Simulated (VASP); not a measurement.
# CeO (Fm-3m) in VASP: notebook

One crystal, CeO, is run at these levels: PBE, PBEsol; tasks: single point.

Program: VASP 6.6.1. These are calculated values, not measurements. Logs are shortened: lines on timing, memory, paths and dates and some standing lists are left out, and cuts for length are marked.

### Step 1. Starting point

It takes space group Fm-3m (No. 225, cubic). Conventional cell: a = 4.966 Å, b = 4.966 Å, c = 4.966 Å, α = 90.00°, β = 90.00°, γ = 90.00°. Ce (site symmetry m-3m) is surrounded by 6 O at 2.48 Å. O (site symmetry m-3m) is surrounded by 6 Ce at 2.48 Å.

The cell comes from a database or a generator and needn't be the stable form of this composition.

### Step 2. Single point, PBE, collinear spin, typed start

INCAR reads:

```
SYSTEM = CeO
PREC = Accurate
ENCUT = 520
EDIFF = 1E-6
ISMEAR = 0
SIGMA = 0.05
LREAL = .False.
LASPH = .True.
NELM = 150
ALGO = Normal
ISIF = 2
LWAVE = .False.
LCHARG = .False.
ISPIN = 2
MAGMOM = 1 0
LORBIT = 11
LMAXMIX = 6
GGA = PE
NBANDS = 20
```

KPOINTS reads:

```
regular mesh
0
Gamma
  13 13 13
  0 0 0
```

POSCAR reads:

```
CeO
1.0
    0.0000000000      2.4831414422      2.4831414422
    2.4831414422      0.0000000000      2.4831414422
    2.4831414422      2.4831414422      0.0000000000
Ce O
1 1
Direct
    0.0000000000      0.0000000000      0.0000000000
    0.5000000000      0.5000000000      0.5000000000
```

Potentials or basis: VASP PAW PBE potentials, release 64 (Ce, O).

Started as:

```console
$ cat potpaw_PBE.64/Ce/POTCAR potpaw_PBE.64/O/POTCAR > POTCAR
$ mpirun -np 1 vasp_std > vasp.out
```

OUTCAR:

```text
SYSTEM = CeO
   PREC = Accurate
   ENCUT = 520
   EDIFF = 1E-6
   ISMEAR = 0
   LREAL = .False.
   LASPH = .True.
   NELM = 150
   ISIF = 2
   ISPIN = 2
   LORBIT = 11
   GGA = PE

 ion  position               nearest neighbor table
   1  0.000  0.000  0.000-   2 2.48   2 2.48   2 2.48   2 2.48   2 2.48   2 2.48
   2  0.500  0.500  0.500-   1 2.48   1 2.48   1 2.48   1 2.48   1 2.48   1 2.48

  LATTYP: Found a face centered cubic cell.
 ALAT       =     4.9662828844

  Lattice vectors:

 A1 = (   0.0000000000,   2.4831414422,   2.4831414422)
 A2 = (   2.4831414422,   0.0000000000,   2.4831414422)
 A3 = (   2.4831414422,   2.4831414422,   0.0000000000)

Analysis of symmetry for initial positions (statically):
=====================================================================
 Subroutine PRICEL returns:
 Original cell was already a primitive cell.

 Routine SETGRP: Setting up the symmetry group for a
 face centered cubic supercell.

 Subroutine GETGRP returns: Found 48 space group operations
 (whereof 48 operations were pure point group operations)
 out of a pool of 48 trial point group operations.

The static configuration has the point symmetry O_h .

Analysis of symmetry for dynamics (positions and initial velocities):
=====================================================================
 Subroutine PRICEL returns:
 Original cell was already a primitive cell.

 Routine SETGRP: Setting up the symmetry group for a
 face centered cubic supercell.

 Subroutine GETGRP returns: Found 48 space group operations
 (whereof 48 operations were pure point group operations)
 out of a pool of 48 trial point group operations.

The dynamic configuration has the point symmetry O_h .

Analysis of structural, dynamic, and magnetic symmetry:
=====================================================================
 Subroutine PRICEL returns:
 Original cell was already a primitive cell.

 Routine SETGRP: Setting up the symmetry group for a
 face centered cubic supercell.

 Subroutine GETGRP returns: Found 48 space group operations
 (whereof 48 operations were pure point group operations)
 out of a pool of 48 trial point group operations.

The overall configuration has the point symmetry O_h .

 Subroutine INISYM returns: Found 48 space group operations
 (whereof 48 operations are pure point group operations),
 and found     1 'primitive' translations

----------------------------------------------------------------------------------------

                                     Primitive cell

  volume of cell :      30.6221

  direct lattice vectors                    reciprocal lattice vectors
     0.000000000  2.483141442  2.483141442    -0.201357841  0.201357841  0.201357841
     2.483141442  0.000000000  2.483141442     0.201357841 -0.201357841  0.201357841
     2.483141442  2.483141442  0.000000000     0.201357841  0.201357841 -0.201357841

  length of vectors
     3.511692305  3.511692305  3.511692305     0.348762011  0.348762011  0.348762011

  position of ions in fractional coordinates (direct lattice)
     0.000000000  0.000000000  0.000000000
     0.500000000  0.500000000  0.500000000

  ion indices of the primitive-cell ions
   primitive index   ion index
                 1           1
                 2           2

----------------------------------------------------------------------------------------

 KPOINTS: regular mesh

Automatic generation of k-mesh.
 Grid dimensions read from file:
 generate k-points for:   13   13   13

 Generating k-lattice:

  Cartesian coordinates                     Fractional coordinates (reciprocal lattice)
    -0.015489065  0.015489065  0.015489065     0.076923077  0.000000000  0.000000000
     0.015489065 -0.015489065  0.015489065     0.000000000  0.076923077  0.000000000
     0.015489065  0.015489065 -0.015489065     0.000000000  0.000000000  0.076923077

  Length of vectors
     0.026827847  0.026827847  0.026827847

  Shift w.r.t. Gamma in fractional coordinates (k-lattice)
     0.000000000  0.000000000  0.000000000

 Subroutine IBZKPT returns following result:
 ===========================================

 Found     84 irreducible k-points:

 Following reciprocal coordinates:
            Coordinates               Weight
  0.000000  0.000000  0.000000      1.000000
  0.076923  0.000000  0.000000      8.000000
  0.153846  0.000000  0.000000      8.000000
  0.230769  0.000000  0.000000      8.000000
  0.307692  0.000000  0.000000      8.000000
  0.384615  0.000000  0.000000      8.000000
[... 16 lines left out ...]
  0.384615  0.153846  0.000000     24.000000
  0.461538  0.153846  0.000000     24.000000
 [... further k-points ...]
   k-points           NKPTS =     84   k-points in BZ     NKDIM =     84   number of bands    NBANDS=     20
   number of dos      NEDOS =    301   number of ions     NIONS =      2
   total plane-waves  NPLWV =  21952
   dimension x,y,z NGX =    28 NGY =   28 NGZ =   28
   dimension x,y,z NGXF=    56 NGYF=   56 NGZF=   56
   ions per type =               1   1
   NGX,Y,Z   is equivalent  to a cutoff of  13.26, 13.26, 13.26 a.u.
   NGXF,Y,Z  is equivalent  to a cutoff of  26.51, 26.51, 26.51 a.u.
 SYSTEM =  CeO
   PREC   = accura    normal or accurate (medium, high low for compatibility)
   ISTART =      0    job   : 0-new  1-cont  2-samecut
   ICHARG =      2    charge: 1-file 2-atom 10-const
   ISPIN  =      2    spin polarized calculation?
   LNONCOLLINEAR =      F non collinear calculations
   LSORBIT =      F    spin-orbit coupling
   LASPH  =      T    aspherical Exc in radial PAW
   ENCUT  =  520.0 eV  38.22 Ry    6.18 a.u.   6.53  6.53  6.53*2*pi/ulx,y,z
   NELM   =    150;   NELMIN=  2; NELMDL= -5     # of ELM steps
   EDIFF  = 0.1E-05   stopping-criterion for ELM
   LREAL  =      F    real-space projection
   EDIFFG = 0.1E-04   stopping-criterion for IOM
   NSW    =      0    number of steps for IOM
   IBRION =     -1    ionic relax: 0-MD 1-quasi-New 2-CG
   NFREE  =      0    steps in history (QN), initial steepest desc. (CG)
   ISIF   =      2    stress and relaxation
   ISYM   =      2    0-nonsym 1-usesym 2-fastsym
   POTIM  = 0.5000    time-step for ionic-motion
   TEBEG  =    0.0;   TEEND  =   0.0 temperature during run
   PSTRESS=    0.0 pullay stress
   NELECT =      18.0000    total number of electrons
   NUPDOWN=      -1.0000    fix difference up-down
   EMIN   =  10.00;   EMAX   =-10.00  energy-range for DOS
   EFERMI =   0.00;   METHOD = LEGACY
   ISMEAR =     0;   SIGMA  =   0.05  broadening in eV -4-tet -1-fermi 0-gaus
   EFERMI_NEDOS =   21; number of points for ismear=-14 and -15
   IALGO  =     38    algorithm
   IMIX   =      4    mixing-type and parameters
     AMIX     =   0.40;   BMIX     =  1.00
     AMIX_MAG =   1.60;   BMIX_MAG =  1.00
  volume/ion in A,a.u.               =      15.31       103.32
  Fermi-wavevector in a.u.,A,eV,Ry     =   1.371369  2.591511 25.587823  1.880652
  Thomas-Fermi vector in A             =   2.497072
   LORBIT       =     11    0 simple, 1 ext, 2 COOP (PROOUT), +10 PAW based schemes
   GGA     = PE    functional components
   LHFCALC =     F    Hartree Fock is set to
   AEXX    =    0.0000 exact exchange contribution
   IVDW    =     0    specifies the selected vdW correction
   LEPSILON=     F    determine dielectric tensor
   LRPA    =     F    only Hartree local field effects (RPA)
 spin polarized calculation
 Gauss-broadening in eV      SIGMA  =   0.05
  energy-cutoff  :      520.00
  volume of cell :       30.62
 maximum number of plane-waves:       869
 NGX is ok and might be reduce to    28
   NGX = 13   NGY = 13   NGZ = 13

 number of electron      18.0000004 magnetization      -0.0209305

 number of electron      18.0000004 magnetization       0.0129841

 Free energy of the ion-electron system (eV)
  ---------------------------------------------------
  ext. energy  EPLUGINS =         0.00000000
  ---------------------------------------------------
  free energy    TOTEN  =       -16.65112773 eV

  energy without entropy =      -16.64733887  energy(sigma->0) =      -16.64923330

 E-fermi :  10.1487     XC(G=0): -11.8566

 val. band max:       10.1452136273   @ k =  -0.4615   0.1538   0.0769
 cond. band min:      10.1504264540   @ k =  -0.3077   0.3077   0.0769
 fundamental gap:      0.0052128266
 Fermi energy:        10.1486802207

 spin component 1

 k-point     1 :       0.0000    0.0000    0.0000
  band No.  band energies     occupation
      1     -24.8757      1.00000
      2      -9.2774      1.00000
      3      -6.6489      1.00000
      4      -6.6489      1.00000
      5      -6.6489      1.00000
      6       5.3639      1.00000
[... 12 lines left out ...]
     19      11.4042      0.00000
     20      13.7439      0.00000

 k-point     2 :       0.0769    0.0000    0.0000
  band No.  band energies     occupation
      1     -24.8537      1.00000
      2      -9.4472      1.00000
      3      -6.6582      1.00000
      4      -6.6582      1.00000
      5      -6.5454      1.00000
      6       5.2196      1.00000
[... 12 lines left out ...]
     19      11.7188      0.00000
     20      14.0188      0.00000

 k-point     3 :       0.1538    0.0000    0.0000
  band No.  band energies     occupation
      1     -24.7924      1.00000
      2      -9.8630      1.00000
      3      -6.6838      1.00000
      4      -6.6838      1.00000
      5      -6.3143      1.00000
      6       4.8566      1.00000
[... 12 lines left out ...]
     19      12.5404      0.00000
     20      14.7245      0.00000

 k-point     4 :       0.2308    0.0000    0.0000
  band No.  band energies     occupation
      1     -24.7041      1.00000
      2     -10.3673      1.00000
      3      -6.7194      1.00000
      4      -6.7194      1.00000
      5      -6.0720      1.00000
      6       4.4065      1.00000
[... 429 lines left out ...]
 k-point    23 :       0.3846    0.1538    0.0000
  band No.  band energies     occupation
      1     -24.5319      1.00000
      2     -10.8369      1.00000
      3      -7.0257      1.00000
      4      -7.0017      1.00000
      5      -6.1502      1.00000
      6       4.1269      1.00000
[... 12 lines left out ...]
     19      15.3375      0.00000
     20      16.6904      0.00000

 k-point    24 :       0.4615    0.1538    0.0000
  band No.  band energies     occupation
      1     -24.4673      1.00000
      2     -11.0872      1.00000
      3      -7.1436      1.00000
      4      -6.9862      1.00000
      5      -6.0891      1.00000
      6       4.1389      1.00000
[... 12 lines left out ...]
     19      16.1885      0.00000
     20      17.7491      0.00000

 [... further k-points ...]

 spin component 2

 k-point     1 :       0.0000    0.0000    0.0000
  band No.  band energies     occupation
      1     -24.8702      1.00000
      2      -9.2780      1.00000
      3      -6.6442      1.00000
      4      -6.6442      1.00000
      5      -6.6442      1.00000
      6       5.3640      1.00000
[... 12 lines left out ...]
     19      11.4087      0.00000
     20      13.7469      0.00000

 k-point     2 :       0.0769    0.0000    0.0000
  band No.  band energies     occupation
      1     -24.8482      1.00000
      2      -9.4475      1.00000
      3      -6.6535      1.00000
      4      -6.6535      1.00000
      5      -6.5410      1.00000
      6       5.2198      1.00000
[... 12 lines left out ...]
     19      11.7233      0.00000
     20      14.0218      0.00000

 k-point     3 :       0.1538    0.0000    0.0000
  band No.  band energies     occupation
      1     -24.7869      1.00000
      2      -9.8628      1.00000
      3      -6.6791      1.00000
      4      -6.6791      1.00000
      5      -6.3106      1.00000
      6       4.8570      1.00000
[... 12 lines left out ...]
     19      12.5447      0.00000
     20      14.7274      0.00000

 k-point     4 :       0.2308    0.0000    0.0000
  band No.  band energies     occupation
      1     -24.6986      1.00000
      2     -10.3666      1.00000
      3      -6.7147      1.00000
      4      -6.7147      1.00000
      5      -6.0688      1.00000
      6       4.4071      1.00000
[... 429 lines left out ...]
 k-point    23 :       0.3846    0.1538    0.0000
  band No.  band energies     occupation
      1     -24.5263      1.00000
      2     -10.8360      1.00000
      3      -7.0211      1.00000
      4      -6.9971      1.00000
      5      -6.1474      1.00000
      6       4.1274      1.00000
[... 12 lines left out ...]
     19      15.3410      0.00000
     20      16.6936      0.00000

 k-point    24 :       0.4615    0.1538    0.0000
  band No.  band energies     occupation
      1     -24.4616      1.00000
      2     -11.0862      1.00000
      3      -7.1390      1.00000
      4      -6.9815      1.00000
      5      -6.0864      1.00000
      6       4.1398      1.00000
[... 12 lines left out ...]
     19      16.1918      0.00000
     20      17.7523      0.00000

 [... further k-points ...]
[... 5 lines left out ...]
  --------------------------------------------------------------------------------------
  -------------------------------------------------------------------------------------
  Total        0.3113991      0.3113991      0.3113991      0.0000000      0.0000000     -0.0000000
  in kB       16.2927210     16.2927210     16.2927210      0.0000000      0.0000000     -0.0000000
  external PRESSURE =      16.2927210 kB  Pullay stress =       0.0000000 kB

 VOLUME and BASIS-vectors are now :
 -----------------------------------------------------------------------------
  energy-cutoff  :      520.00
  volume of cell :       30.62
      direct lattice vectors                 reciprocal lattice vectors
     0.000000000  2.483141442  2.483141442    -0.201357841  0.201357841  0.201357841
     2.483141442  0.000000000  2.483141442     0.201357841 -0.201357841  0.201357841
     2.483141442  2.483141442  0.000000000     0.201357841  0.201357841 -0.201357841

 POSITION                                       TOTAL-FORCE (eV/Angst)
 -----------------------------------------------------------------------------------
      0.00000      0.00000      0.00000         0.000000      0.000000     -0.000000
      2.48314      2.48314      2.48314        -0.000000     -0.000000      0.000000
 -----------------------------------------------------------------------------------
    total drift:                                0.000000      0.000000      0.000000

  FREE ENERGIE OF THE ION-ELECTRON SYSTEM (eV)
  ---------------------------------------------------
  free  energy   TOTEN  =       -16.6511277333 eV

  energy  without entropy=      -16.6473388692  energy(sigma->0) =      -16.64923330

 total charge

# of ion       s       p       d       f       tot
--------------------------------------------------
    1        2.019   5.724   0.974   1.111   9.828
    2        1.567   3.422   0.000   0.000   4.989
--------------------------------------------------
tot          3.587   9.146   0.974   1.111  14.818

 magnetization (x)

# of ion       s       p       d       f       tot
--------------------------------------------------
    1       -0.000   0.000   0.000   0.009   0.010
    2       -0.000  -0.000   0.000   0.000  -0.000
--------------------------------------------------
tot         -0.000  -0.000   0.000   0.009   0.009
```

Wall time 70 s (1 thread of AMD EPYC 9R45 (Zen 5), shared host); peak memory 0.22 GiB.

What came out:

```
Free energy                                           : -16.6511 eV
Pressure                                              : 1.6 GPa
Band gap on the k mesh                                : none (metal or under the smearing width)
Net moment                                            : 0.01 μB per cell
Valence electrons inside the program's atomic spheres : Ce 9.83; O 4.99
```

Caveat: the magnetic or orbital state may not be the lowest; spin-orbit coupling is left out, which moves the levels of the heavy elements; without U or exact exchange the f levels are misplaced, which can close gaps and shift moments and volumes. With open d or f shells a metallic result of PBE can be an artefact of self-interaction; +U or a hybrid may open a gap.

### Step 3. Single point, PBEsol, collinear spin, typed start

INCAR reads:

```
SYSTEM = CeO
ALGO = Normal
EDIFF = 1E-7
ENCUT = 520
GGA = PS
ISIF = 2
ISMEAR = -1
ISPIN = 2
LASPH = .True.
LCHARG = .False.
LMAXMIX = 6
LORBIT = 11
LREAL = .False.
LWAVE = .False.
MAGMOM = 1 0
NBANDS = 20
NELM = 150
PREC = Accurate
SIGMA = 0.05
```

KPOINTS reads:

```
k-points
0
Gamma
  7 7 7
  0 0 0
```

POSCAR reads:

```
CeO
1.0
    0.0000000000      2.4831414422      2.4831414422
    2.4831414422      0.0000000000      2.4831414422
    2.4831414422      2.4831414422      0.0000000000
Ce O
1 1
Direct
   -0.0151690000     -0.0202840000      0.0221340000
    0.4958280000      0.5046940000      0.5062980000
```

Potentials or basis: VASP PAW PBE potentials, release 64 (Ce, O).

Started as:

```console
$ cat potpaw_PBE.64/Ce/POTCAR potpaw_PBE.64/O/POTCAR > POTCAR
$ mpirun -np 1 vasp_std > vasp.out
```

Wall time 2.7 min (1 thread of AMD EPYC 9R45 (Zen 5), shared host); peak memory 0.29 GiB.

The run converged. Its results:

```
Free energy                                           : -17.6855 eV
Pressure                                              : -4.4 GPa
Largest force                                         : 0.618 eV/Å
Band gap on the k mesh                                : none (metal or under the smearing width)
Net moment                                            : 0.00 μB per cell
Valence electrons inside the program's atomic spheres : Ce 9.80; O 4.96
```

Forces in eV/Å, atoms in the order of the input:
```
Ce   0.150 -0.080  0.595
O   -0.150  0.080 -0.595
```

Stress tensor (GPa, compression positive):
```
-4.55  0.00 -0.02
 0.00 -4.58  0.01
-0.02  0.01 -4.04
```

Levels at points of the mesh, in eV from the Fermi level:
Spin up:
```csv
k point,band 6,band 7,band 8,band 9,band 10,band 11,band 12,band 13
"(0.00, 0.00, 0.00)",-4.84,-4.83,-4.82,-0.23,0.80,0.81,0.82,0.82
```
Spin down:
```tsv
k point	band 5	band 6	band 7	band 8	band 9	band 10	band 11	band 12	band 13	band 14
(0.00, 0.00, 0.00)	-16.74	-4.84	-4.83	-4.82	-0.23	0.80	0.81	0.82	0.82	0.83
```

Caveat: the magnetic or orbital state may not be the lowest; the PAW data sets were made with another functional, which shifts forces and pressure a little; spin-orbit coupling is left out, which moves the levels of the heavy elements; without U or exact exchange the f levels are misplaced, which can close gaps and shift moments and volumes.
